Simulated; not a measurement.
# YbSn3: a relaxation

The task, for YbSn3: find the bulk's equilibrium cell.

Computed with an electronic-structure code (DFT PBE, scalar-relativistic, plane waves, PAW, unless a step's input says otherwise).

1 further run of the same task is left out (set aside as unsound or not needed).

**Measured values to compare with.**

From “Orientation mapping of YbSn3 single crystals based on Bragg-dip analysis using a delay-line superconducting sensor”, 2023, arxiv:2308.04812, for a bulk crystal of YbSn3: lattice constant a 4.68 Å.

The results are compared with them further down.

### 1 Starting point

The structure is cubic, space group Pm-3m (No. 221). The conventional cell has a = 4.683 Å, b = 4.683 Å, c = 4.683 Å, α = 90.00°, β = 90.00°, γ = 90.00°. Yb (site symmetry m-3m) has 12 Sn at 3.31 Å as nearest neighbours. Around Sn (site symmetry 4/mmm) lie 4 Yb at 3.31 Å and 8 Sn at 3.31 Å.

Coordinates:

```
CELL_PARAMETERS angstrom
4.68300 0.00000 0.00000
0.00000 4.68300 0.00000
0.00000 0.00000 4.68300
ATOMIC_POSITIONS crystal
Yb 0.00000 0.00000 0.00000
Sn 0.00000 0.50000 0.50000
Sn 0.50000 0.50000 0.00000
Sn 0.50000 0.00000 0.50000
```

### 2 Quick check of gap, pressure and forces

input.yaml

```yaml
crystal:
  lattice:
    - [4.6829987842, 0.0, 0.0]
    - [0.0, 4.6829987842, 0.0]
    - [0.0, 0.0, 4.6829987842]
  atoms:
    - { symbol: Yb, position: [0.0, 0.0, 0.0] }
    - { symbol: Sn, position: [0.0, 0.5, 0.5] }
    - { symbol: Sn, position: [0.5, 0.5, 0.0] }
    - { symbol: Sn, position: [0.5, 0.0, 0.5] }
basis:
  ecutwfc: 420
kpoints:
  mp_grid: { grid: [4, 4, 4] }
hamiltonian:
  xc: pbe
scf:
  occupations: { method: gaussian, width: 0.1 }
output:
  forces: true
  stress: true
  eigenvalues: true
```

The run is started by

```console
$ dft run input.yaml --threads 4 --pin off --max-ram 10240MiB --backend cpu --events-out ev --progress --plain --runs-dir out
```

The program printed, cut to the lines that bear on the results:

```text
Warning: RAYON_NUM_THREADS=4 ignored (pool sized by the plan → 4); use --threads N
[...]
Pseudopotentials: kind: paw
Pseudopotential: Yb, paw, valence charge 24, recommended cutoff 420 eV (normal), Yb.paw
Pseudopotential: Sn, paw, valence charge 14, recommended cutoff 420 eV (normal), Sn.paw
Functional definition: PBE
[...]
Crystal: 4 atoms, lattice volume = 102.700 Å³
Basis set: ecut = 420 eV, 2007 PW (Γ), exchange–correlation on 64×64×64 points (8 copies of the dense FFT grid, shifted against one another)
Bands: 40, of which v1, the nominal top of the filled ones, is band 33 counted from 1 (32 counted from 0)
Symmetry: 48 space group operations
Space group: Pm-3m (ITA 221), of the structure as read, at distance tolerance 4.7e-5 Å
k-points: 10 of 64
[...]
SCF iter   1: F=—  HF=-31869.249079 eV  |F-HF|=—  |Δ(HF+E_count)|=         —  Δρ=6.23e-3  dr2=3.79e-2  ethr=1.77e-3  ⟨swp⟩=7.3  Hψ=1666  notcnv=0
[...]
SCF iter   8: F=-31869.243233 eV  HF=-31869.243233 eV  |F-HF|=9.76e-9  |Δ(HF+E_count)|=   3.09e-8  Δρ=2.50e-6  dr2=1.29e-8  ethr=1.52e-10  ⟨swp⟩=10.1  Hψ=2070  notcnv=0
[...]
SCF converged after 8 iterations
Free energy (F): -31869.243233 eV
[...]
E sigma→0 (E₀):  -31869.230562 eV
Entropy (-TS):   -0.025342 eV (-6.335 meV/atom)
Fermi energy:    12.704380 eV
[...]
--- Forces (eV/Å), atoms counted from 1 ---
  atom   1  Yb    -0.00000000     0.00000000     0.00000000
  atom   2  Sn     0.00000000     0.00000000    -0.00000000
  atom   3  Sn     0.00000000     0.00000000     0.00000000
  atom   4  Sn     0.00000000    -0.00000000    -0.00000000
[...]
--- Stress (GPa, compression-positive) ---
        1.111259       0.000000       0.000000
        0.000000       1.111259      -0.000000
        0.000000       0.000000       1.111259
  P = ⅓ Tr σ = 1.1113 GPa (11.113 kbar)
--- Band table (eV; the first three rows and the last of 10) ---
[...]
```

Run time: 0.72 s. Hardware: 4 threads of Arm Neoverse V2, shared host; peak memory 0.42 GiB.

The probe gives pressure 1.1 GPa, largest force 0.00 eV/Å, gap on this mesh none (metal). The gap decides the next run's mesh: 10×10×10 points.

### 3 Relaxing cell and atoms

Changes to input.yaml since step 2:

```diff
@@ -13,3 +13,3 @@
 kpoints:
-  mp_grid: { grid: [4, 4, 4] }
+  mp_grid: { grid: [10, 10, 10] }
 hamiltonian:
@@ -22 +22,6 @@
   eigenvalues: true
+relax:
+  adjacent_minimum: "off"
+  f_tol: 0.005
+  max_steps: 80
+  cell: { stress_tol: 0.05 }
```

The run is started by

```console
$ dft run input.yaml --threads 4 --pin off --max-ram 10240MiB --backend cpu --events-out ev --progress --plain --runs-dir out
```

The program printed:

```text
Warning: RAYON_NUM_THREADS=4 ignored (pool sized by the plan → 4); use --threads N
Engine: dft, aarch64-unknown-linux-gnu
[... 4 set-up lines as earlier in the session ...]
  parameter kappa = 0.804
  parameter beta = 0.06672455060314922
  exchange = pbe_x(kappa = kappa, mu = beta*pi^2/3)
  correlation = pbe_c(beta = beta)
Crystal: 4 atoms, lattice volume = 102.700 Å³
Basis set: ecut = 420 eV, 2007 PW (Γ), exchange–correlation on 64×64×64 points (8 copies of the dense FFT grid, shifted against one another)
Bands: 40, of which v1, the nominal top of the filled ones, is band 33 counted from 1 (32 counted from 0)
[... 2 set-up lines as earlier in the session ...]
k-points: 56 of 1000
Non-local potential: Yb, projectors of the file, l = 0: 3, l = 1: 2, l = 2: 2, l = 3: 3
Non-local potential: Sn, projectors of the file, l = 0: 2, l = 1: 2, l = 2: 2, l = 3: 2
PAW form: soft (Blöchl's): semilocal exchange-correlation on the pseudo side does not see the compensation charge
PAW one-centre angular grid: Yb, 590 points (default); XC on 64 Gauss nodes
PAW one-centre angular grid: Sn, 590 points (default); XC on 64 Gauss nodes
Initial density: superposition of atomic densities (neutral atoms: chi_scale 0, normalization atom), corrected by the library's trained network
Initial wavefunctions: pseudopotential atomic-orbital guess
Functional: x = pbe(κ = 0.804, μ = 0.2195149727645171), c = pbe(β = 0.06672455060314922)
SCF iter   1: F=—  HF=-31869.338934 eV  |F-HF|=—  |Δ(HF+E_count)|=         —  Δρ=1.89e-3  dr2=5.56e-3  ethr=1.77e-3  ⟨swp⟩=7.3  Hψ=9683  notcnv=0
preconditioner: auto → Kerker (q_TF=auto, 2.534 Å⁻¹)  [metal: Δε(μ)=0.020 eV  Ē_g=16.079 eV  σ=0.100 eV  W_gap=0.11  n_scr=26 (ndim 8)  ℏωp=29.3 eV  f_vac=0.000  D(μ)=1.90/eV (n_scr^D=6)]
SCF iter   2: F=—  HF=-31869.336676 eV  |F-HF|=—  |Δ(HF+E_count)|=   2.26e-3  Δρ=1.30e-3  dr2=2.78e-3  ethr=8.43e-6  ⟨swp⟩=2.0  Hψ=4243  notcnv=0  defer=1
SCF iter   3: F=—  HF=-31869.336037 eV  |F-HF|=—  |Δ(HF+E_count)|=   6.39e-4  Δρ=3.89e-4  dr2=1.40e-4  ethr=4.21e-6  ⟨swp⟩=1.6  Hψ=2226  notcnv=0  defer=2
SCF iter   4: F=—  HF=-31869.336042 eV  |F-HF|=—  |Δ(HF+E_count)|=   5.49e-6  Δρ=1.65e-4  dr2=2.91e-5  ethr=2.12e-7  ⟨swp⟩=2.1  Hψ=3838  notcnv=0  defer=2
SCF iter   5: F=—  HF=-31869.336030 eV  |F-HF|=—  |Δ(HF+E_count)|=   1.20e-5  Δρ=7.74e-5  dr2=7.28e-6  ethr=4.41e-8  ⟨swp⟩=1.9  Hψ=3179  notcnv=0  defer=2
SCF iter   6: F=—  HF=-31869.336030 eV  |F-HF|=—  |Δ(HF+E_count)|=   2.39e-7  Δρ=1.89e-5  dr2=6.86e-7  ethr=1.10e-8  ⟨swp⟩=2.0  Hψ=3993  notcnv=0  defer=2
SCF iter   7: F=—  HF=-31869.336030 eV  |F-HF|=—  |Δ(HF+E_count)|=   2.05e-7  Δρ=2.21e-5  dr2=6.16e-7  ethr=1.04e-9  ⟨swp⟩=2.0  Hψ=3998  notcnv=0  defer=2
SCF iter   8: F=—  HF=-31869.336030 eV  |F-HF|=—  |Δ(HF+E_count)|=   8.31e-8  Δρ=7.27e-6  dr2=5.23e-8  ethr=1.52e-10  ⟨swp⟩=8.9  Hψ=12632  notcnv=0
SCF iter   9: F=-31869.336030 eV  HF=-31869.336030 eV  |F-HF|=4.42e-8  |Δ(HF+E_count)|=   1.51e-8  Δρ=4.77e-6  dr2=2.94e-8  ethr=7.92e-11  ⟨swp⟩=5.1  Hψ=8656  notcnv=0
SCF 1 converged in 9 iterations: F = -31869.336030 eV  dr2 = 2.94e-8
relax step   1: F+E_penalty+E_count = -31869.33602986 eV  Δ(F+E_penalty+E_count) = +0.000e0 eV  max|allowed force component| = 8.240e-29 eV/Å  Δτ_max = 0.0000 Å  P = +1.333 GPa  Ω = 102.700 Å³  (9 SCF iters, dr2 threshold 1.00e-7 eV, accepted)
Crystal: 4 atoms, lattice volume = 106.189 Å³
Basis set: ecut = 420 eV, 2103 PW (Γ), exchange–correlation on 64×64×64 points (8 copies of the dense FFT grid, shifted against one another)
Initial density: handed on by an earlier stage of this run
Initial wavefunctions: those handed on with the density
iter 1 solved again at ethr=1.44e-5 eV; its pass at ethr=3.10e-3 eV (dr2=9.49e-3 eV) is discarded
SCF iter   1: F=—  HF=-31869.347096 eV  |F-HF|=—  |Δ(HF+E_count)|=         —  Δρ=3.53e-3  dr2=9.63e-3  ethr=1.44e-5  ⟨swp⟩=2.1  Hψ=14020  notcnv=0
preconditioner: auto → Kerker (q_TF=auto, 2.520 Å⁻¹)  [metal: Δε(μ)=0.012 eV  Ē_g=16.019 eV  σ=0.100 eV  W_gap=0.07  n_scr=26 (ndim 8)  ℏωp=28.8 eV  f_vac=0.000  D(μ)=1.92/eV (n_scr^D=6)]
SCF iter   2: F=—  HF=-31869.345642 eV  |F-HF|=—  |Δ(HF+E_count)|=   1.45e-3  Δρ=1.35e-3  dr2=1.80e-3  ethr=1.44e-5  ⟨swp⟩=2.0  Hψ=2747  notcnv=0
SCF iter   3: F=—  HF=-31869.345338 eV  |F-HF|=—  |Δ(HF+E_count)|=   3.04e-4  Δρ=2.74e-4  dr2=2.10e-4  ethr=2.73e-6  ⟨swp⟩=2.1  Hψ=4018  notcnv=0
SCF iter   4: F=—  HF=-31869.345249 eV  |F-HF|=—  |Δ(HF+E_count)|=   8.88e-5  Δρ=1.20e-4  dr2=5.02e-5  ethr=3.19e-7  ⟨swp⟩=2.1  Hψ=3431  notcnv=0
SCF iter   5: F=—  HF=-31869.345236 eV  |F-HF|=—  |Δ(HF+E_count)|=   1.38e-5  Δρ=8.74e-5  dr2=1.16e-5  ethr=7.61e-8  ⟨swp⟩=2.0  Hψ=4013  notcnv=0
SCF iter   6: F=—  HF=-31869.345234 eV  |F-HF|=—  |Δ(HF+E_count)|=   1.82e-6  Δρ=2.65e-5  dr2=1.04e-6  ethr=1.75e-8  ⟨swp⟩=2.1  Hψ=3932  notcnv=0
SCF iter   7: F=-31869.345234 eV  HF=-31869.345234 eV  |F-HF|=1.36e-7  |Δ(HF+E_count)|=   6.19e-9  Δρ=1.62e-5  dr2=2.81e-7  ethr=6.06e-10  ⟨swp⟩=8.3  Hψ=12501  notcnv=0
SCF 2 converged in 7 iterations: F = -31869.345234 eV  dr2 = 2.81e-7
relax step   2: F+E_penalty+E_count = -31869.34523354 eV  Δ(F+E_penalty+E_count) = -9.204e-3 eV  max|allowed force component| = 1.210e-29 eV/Å  Δτ_max = 0.0000 Å  P = -0.358 GPa  Ω = 106.189 Å³  energy of the carried Pulay correction = -8.321e-4 eV  (7 SCF iters, dr2 threshold 4.00e-7 eV, accepted)
Crystal: 4 atoms, lattice volume = 105.430 Å³
iter 1 solved again at ethr=6.88e-7 eV; its pass at ethr=3.10e-3 eV (dr2=4.54e-4 eV) is discarded
SCF iter   1: F=—  HF=-31869.346405 eV  |F-HF|=—  |Δ(HF+E_count)|=         —  Δρ=7.33e-4  dr2=4.08e-4  ethr=6.88e-7  ⟨swp⟩=3.2  Hψ=12417  notcnv=0
preconditioner: auto → Kerker (q_TF=auto, 2.523 Å⁻¹)  [metal: Δε(μ)=0.017 eV  Ē_g=16.002 eV  σ=0.100 eV  W_gap=0.10  n_scr=26 (ndim 8)  ℏωp=28.9 eV  f_vac=0.000  D(μ)=1.96/eV (n_scr^D=6)]
SCF iter   2: F=—  HF=-31869.346347 eV  |F-HF|=—  |Δ(HF+E_count)|=   5.80e-5  Δρ=2.88e-4  dr2=7.48e-5  ethr=6.18e-7  ⟨swp⟩=2.0  Hψ=2567  notcnv=0
SCF iter   3: F=—  HF=-31869.346310 eV  |F-HF|=—  |Δ(HF+E_count)|=   3.63e-5  Δρ=6.03e-5  dr2=8.58e-6  ethr=1.13e-7  ⟨swp⟩=2.0  Hψ=3863  notcnv=0
SCF iter   4: F=—  HF=-31869.346308 eV  |F-HF|=—  |Δ(HF+E_count)|=   2.54e-6  Δρ=2.04e-5  dr2=1.22e-6  ethr=1.30e-8  ⟨swp⟩=2.0  Hψ=3867  notcnv=0
SCF iter   5: F=—  HF=-31869.346308 eV  |F-HF|=—  |Δ(HF+E_count)|=   2.67e-7  Δρ=1.46e-5  dr2=4.89e-7  ethr=1.85e-9  ⟨swp⟩=2.0  Hψ=3830  notcnv=0
SCF iter   6: F=-31869.346307 eV  HF=-31869.346307 eV  |F-HF|=9.71e-8  |Δ(HF+E_count)|=   4.59e-8  Δρ=3.81e-6  dr2=2.34e-8  ethr=4.86e-10  ⟨swp⟩=7.7  Hψ=11674  notcnv=0
SCF 3 converged in 6 iterations: F = -31869.346307 eV  dr2 = 2.34e-8
relax step   3: F+E_penalty+E_count = -31869.34630737 eV  Δ(F+E_penalty+E_count) = -1.074e-3 eV  max|allowed force component| = 2.018e-29 eV/Å  Δτ_max = 0.0000 Å  P = -0.017 GPa  Ω = 105.430 Å³  energy of the carried Pulay correction = -6.535e-4 eV  (6 SCF iters, dr2 threshold 3.21e-7 eV, accepted)
Initial wavefunctions: pseudopotential atomic-orbital guess (no wavefunctions were taken with the density)
iter 1 solved again at ethr=3.78e-7 eV; its pass at ethr=3.10e-3 eV (dr2=2.49e-4 eV) is discarded
SCF iter   1: F=—  HF=-31869.347000 eV  |F-HF|=—  |Δ(HF+E_count)|=         —  Δρ=3.08e-5  dr2=1.91e-7  ethr=3.78e-7  ⟨swp⟩=3.4  Hψ=15754  notcnv=0
eigensolver tolerance schedule: the retry pair's looser diagonalisation over-reported the residual by 1305.65 of it (diagonalisation noise at 0.19 of the residual, at the tolerance the schedule requests for it); recorded, not acted on — ethr = c·dr2/N_el stays at c = 1.0e-1
preconditioner: auto → Kerker (q_TF=auto, 2.523 Å⁻¹)  [metal: Δε(μ)=0.017 eV  Ē_g=16.008 eV  σ=0.100 eV  W_gap=0.10  n_scr=26 (ndim 8)  ℏωp=28.9 eV  f_vac=0.000  D(μ)=1.95/eV (n_scr^D=6)]
SCF iter   2: F=—  HF=-31869.346980 eV  |F-HF|=—  |Δ(HF+E_count)|=   1.97e-5  Δρ=1.72e-5  dr2=1.18e-7  ethr=2.89e-10  ⟨swp⟩=3.1  Hψ=5545  notcnv=0
SCF iter   3: F=—  HF=-31869.346980 eV  |F-HF|=—  |Δ(HF+E_count)|=   3.03e-8  Δρ=3.98e-6  dr2=1.88e-8  ethr=1.79e-10  ⟨swp⟩=2.0  Hψ=4025  notcnv=0
SCF iter   4: F=—  HF=-31869.346980 eV  |F-HF|=—  |Δ(HF+E_count)|=   3.67e-9  Δρ=1.01e-6  dr2=8.49e-10  ethr=2.84e-11  ⟨swp⟩=2.0  Hψ=4082  notcnv=0
SCF iter   5: F=—  HF=-31869.346980 eV  |F-HF|=—  |Δ(HF+E_count)|=  1.02e-10  Δρ=2.81e-7  dr2=1.32e-10  ethr=1.29e-12  ⟨swp⟩=2.0  Hψ=4062  notcnv=0
SCF iter   6: F=-31869.346980 eV  HF=-31869.346980 eV  |F-HF|=3.64e-12  |Δ(HF+E_count)|=  7.28e-12  Δρ=9.67e-8  dr2=2.69e-11  ethr=1.00e-12  ⟨swp⟩=6.5  Hψ=10747  notcnv=0
SCF 4 converged in 6 iterations: F = -31869.346980 eV  dr2 = 2.69e-11
relax step   4: F+E_penalty+E_count = -31869.34698020 eV  Δ(F+E_penalty+E_count) = -6.728e-4 eV  max|allowed force component| = 1.657e-29 eV/Å  Δτ_max = 0.0000 Å  P = -0.016 GPa  Ω = 105.430 Å³  stress off target by 1.65e-2 GPa  SCF on the basis re-selected at this cell (its energy is not comparable with the rows above)  (6 SCF iters)
basis re-selected at this cell: Δ(F+E_penalty+E_count) = -6.728e-4 eV, ΔP = +0.000 GPa vs the last step (what re-selecting the basis moved, of the pressure what is left beyond the Pulay correction that the steps carried, after the strain that the cell walked since its last selection, with what the two solves' SCF thresholds leave and, on support functions, any second-order correction that the steps lacked; it is no measure of the basis error at this ecutwfc). This SCF's stress stands 1.65e-2 GPa from its target on what of the cell is left free (relax.cell.stress_tol is 5.00e-2 GPa) and its largest allowed force component is 1.66e-29 eV/Å (relax.f_tol is 5.00e-3 eV/Å): within both
SCF converged after 6 iterations
Free energy (F): -31869.346980 eV
Harris-Foulkes:  -31869.346980 eV  (|F-HF|=3.64e-12)
Internal energy: -31869.337244 eV  (E = F + TS)
E sigma→0 (E₀):  -31869.342112 eV
Entropy (-TS):   -0.009736 eV (-2.434 meV/atom)
Fermi energy:    12.283799 eV
--- Per-component energies (eV) ---
  E_band       = -147.547642
  E_kinetic    = 917.401747
  E_local      = -8514.712127  (includes V_loc(G=0)·N_el)
  E_nonlocal   = 448.299913
  E_hartree    = 4219.596533
  E_xc         = -1313.517658
  E_vxc        = -494.815697  (∫ρ·V_xc dr)
  E_paw        = -19759.209895  (= ΣΔE_a)
  E_vpaw       = -942.914331  (= ΣTr[D̂ρ^β])
  E_aug_tail   = 0.000002  (compensation charges beyond the density's cutoff)
  E_ewald      = -7867.195757
  E_smearing   = -0.009736  (= −TS)
  E_closure    = -0.000000  (closes the sum)
  Σ components = -31869.346980   (vs F -31869.346980, Δ=0.00e0)
--- Forces (eV/Å), atoms counted from 1 ---
  atom   1  Yb     0.00000000    -0.00000000    -0.00000000
  atom   2  Sn     0.00000000    -0.00000000    -0.00000000
  atom   3  Sn     0.00000000    -0.00000000     0.00000000
  atom   4  Sn     0.00000000     0.00000000     0.00000000
  max |Σ_I F_I| component: 5.15e-29 eV/Å
--- Stress (GPa, compression-positive) ---
       -0.016454       0.000000      -0.000000
        0.000000      -0.016454      -0.000000
       -0.000000      -0.000000      -0.016454
  P = ⅓ Tr σ = -0.0165 GPa (-0.165 kbar)
--- Band table (eV; the first three rows and the last of 56) ---
  k-point 0: bands = ["-39.3360", "-11.7034", "-11.7034", "-11.7034", "-9.2536", "-9.2536", "-9.2536", "-9.2521", "-9.1325", "-9.1325", "-9.0949", "-9.0949", "-9.0918", "-9.0918", "-9.0918", "-9.0028", "-9.0028", "-9.0028", "-8.9864", "1.6483", "7.2299", "7.2299", "9.3920", "9.3920", "9.3920", "11.6777", "11.6777", "11.6777", "11.7561", "11.8208", "11.8208", "11.8208", "13.4333", "14.4887", "14.4887", "14.4887", "14.9173", "14.9173", "14.9173", "15.2848"]
  k-point 1: bands = ["-39.3360", "-11.7059", "-11.7040", "-11.7040", "-9.2528", "-9.2480", "-9.2477", "-9.2477", "-9.1319", "-9.1293", "-9.0976", "-9.0948", "-9.0925", "-9.0908", "-9.0908", "-9.0090", "-9.0090", "-9.0028", "-8.9893", "1.7202", "6.8211", "7.2730", "9.4340", "9.4340", "9.7224", "11.6702", "11.6762", "11.6762", "11.7556", "11.8184", "11.8184", "11.8195", "13.6646", "13.7076", "13.8866", "13.8866", "14.9383", "15.3088", "15.6397", "15.6397"]
  k-point 2: bands = ["-39.3359", "-11.7126", "-11.7057", "-11.7057", "-9.2508", "-9.2365", "-9.2305", "-9.2305", "-9.1304", "-9.1201", "-9.1055", "-9.0945", "-9.0944", "-9.0884", "-9.0884", "-9.0268", "-9.0268", "-9.0027", "-8.9975", "1.9336", "6.0047", "7.3955", "9.5521", "9.5521", "10.3421", "11.6340", "11.6687", "11.6687", "11.7544", "11.8105", "11.8105", "11.8182", "12.7075", "13.2469", "13.2469", "14.4439", "14.9957", "15.2180", "16.1975", "16.3745"]
  k-point 55: bands = ["-39.3356", "-11.7170", "-11.7170", "-11.7170", "-9.2001", "-9.2001", "-9.2001", "-9.1663", "-9.1663", "-9.1663", "-9.1646", "-9.1053", "-9.1053", "-9.1053", "-9.0698", "-9.0698", "-9.0017", "-9.0017", "-9.0017", "5.2700", "5.2700", "5.2700", "7.4732", "8.8423", "8.8423", "8.8423", "11.7504", "11.7504", "11.7504", "11.7707", "11.7707", "11.7707", "11.7834", "12.6320", "16.4400", "16.4400", "17.1496", "17.1496", "17.1496", "18.2940"]
--- Relaxed structure (3 steps of the walk, 3 accepted, 1 SCFs on fresh bases) ---
  F+E_penalty+E_count = -31869.34698020 eV   max|allowed force component| = 1.657e-29 eV/Å   (the final SCF, on the basis selected at the relaxed cell)
  cell:  # Å, volume = 105.4303 Å³
    - [4.724129370118653, 8.992688516370609e-34, 6.419766481290787e-35]
    - [8.992688516370609e-34, 4.724129370118653, -1.925929944387236e-34]
    - [6.419766481290787e-35, -1.925929944387236e-34, 4.724129370118653]
  atoms:
    - { symbol: Yb, position: [8.567916061549515e-37, -8.567916063251197e-37, -1.7135832126613438e-36] }
    - { symbol: Sn, position: [-1.2851874095036054e-35, 0.5, 0.5] }
    - { symbol: Sn, position: [0.5, 0.5, -1.7135832126893984e-36] }
    - { symbol: Sn, position: [0.5, 8.567916063358363e-37, 0.5] }
```

Wall time 12 s (4 threads of Arm Neoverse V2, shared host); peak memory 0.56 GiB.

Relaxation path:

| step | E - E(step 1) (eV/cell) | largest force component (eV/Å) | pressure (GPa) | volume (Å³) |
| --- | --- | --- | --- | --- |
| 1 | 0.0000 | 0.0000 | 1.33 | 102.70 |
| 2 | -0.0092 | 0.0000 | -0.36 | 106.19 |
| 3 | -0.0103 | 0.0000 | -0.02 | 105.43 |
| 4 | -0.0109 | 0.0000 | -0.02 | 105.43 |

Step 1 is the start. Step 4 repeats the geometry before it on a plane-wave basis chosen anew for that cell, so its energy need not be comparable with the rows above.

|  | before | after | change |
| --- | --- | --- | --- |
| a (Å) | 4.683 | 4.724 | +0.9 % |
| b (Å) | 4.683 | 4.724 | +0.9 % |
| c (Å) | 4.683 | 4.724 | +0.9 % |
| volume (Å³/atom) | 25.68 | 26.36 | +2.7 % |
| shortest distance (Å) | 3.311 | 3.340 | +0.9 % |
| space group (0.01 Å) | Pm-3m | Pm-3m | same |

The run keeps the 48 symmetry operations of the start, so it could not have lowered the symmetry.

### 4 Outcome

```
                  quantity                                                                      value
        bulk: relaxed cell  a = 4.724 Å, b = 4.724 Å, c = 4.724 Å, α = 90.00°, β = 90.00°, γ = 90.00°
bulk: space group (0.01 Å)                                                            Pm-3m (No. 221)
              bulk: volume                                                              26.36 Å³/atom
```

In words: Relaxation raised the bulk's volume by 2.7 %. Against the measured lattice constant a of YbSn3, 4.68 Å (quoted in “Orientation mapping of YbSn3 single crystals based on Bragg-dip analysis using a delay-line superconducting sensor”, 2023, arxiv:2308.04812), the calculated 4.724 Å is off by +0.9 %. That is the cell relaxed with PBE, without thermal expansion or zero-point motion. Spin-orbit coupling is left out for Yb.

No U acts on the f shell of Yb. Semilocal functionals then tend to put f levels too near the Fermi level, which can shrink gaps and shift charge.
